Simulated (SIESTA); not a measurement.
ZrPbO3:

```
Pb Zr O
1.0
     4.20893    0.00000    0.00000
     0.00000    4.20893    0.00000
     0.00000    0.00000    4.20893
Pb Zr O
1 1 3
Direct
  0.50000 0.50000 0.50000
  0.00000 0.00000 0.00000
  0.00000 0.50000 0.00000
  0.00000 0.00000 0.50000
  0.50000 0.00000 0.00000
```

The cell is a database's computed one.

Base run:

| Item | Value |
| --- | --- |
| Program | SIESTA 5.4.2 |
| Functional | PBEsol |
| Potentials or basis | PseudoDojo 0.4 standard (PBEsol files) |
| Basis | DZP (energy shift 0.003 Ry; two zetas on semicore shells) |
| Grid cutoff | 800 Ry |
| Energy shift | 0.003 Ry |
| k mesh | 6 × 6 × 6 |
| Occupations | fermi-dirac, width 0.05 eV |
| Spin | no spin polarisation |

Its results: band gap on the k mesh 2.17 eV, indirect (least direct gap 2.30 eV); pressure -5.0 GPa.

**Question.** The run is repeated on the same cell with these changes: functional from PBEsol to LDA; potentials or basis from PseudoDojo 0.4 standard (PBEsol files) to PseudoDojo 0.4 standard (LDA files). What comes out?

**Answer.** Band gap on the k mesh 2.15 eV, indirect (least direct gap 2.30 eV); pressure -8.6 GPa.

Caveats: spin-orbit coupling is left out, which as a rule narrows the gap of such compounds by several tenths of an eV; the basis of atomic orbitals isn't converged, which shifts pressures, moduli and gaps.

Wall time of the runs with 5 atoms in the input: LDA band structure, 1.8 min on one thread of Arm Neoverse V2; PBEsol band structure, 3.7 min on one thread of AMD EPYC 7R43 (Zen 3). Launch command of the longer: `siesta ZrPbO3.fdf > ZrPbO3.out 2>&1`. The times give a sense of scale, and aren't a controlled comparison. The hosts were shared with other jobs.
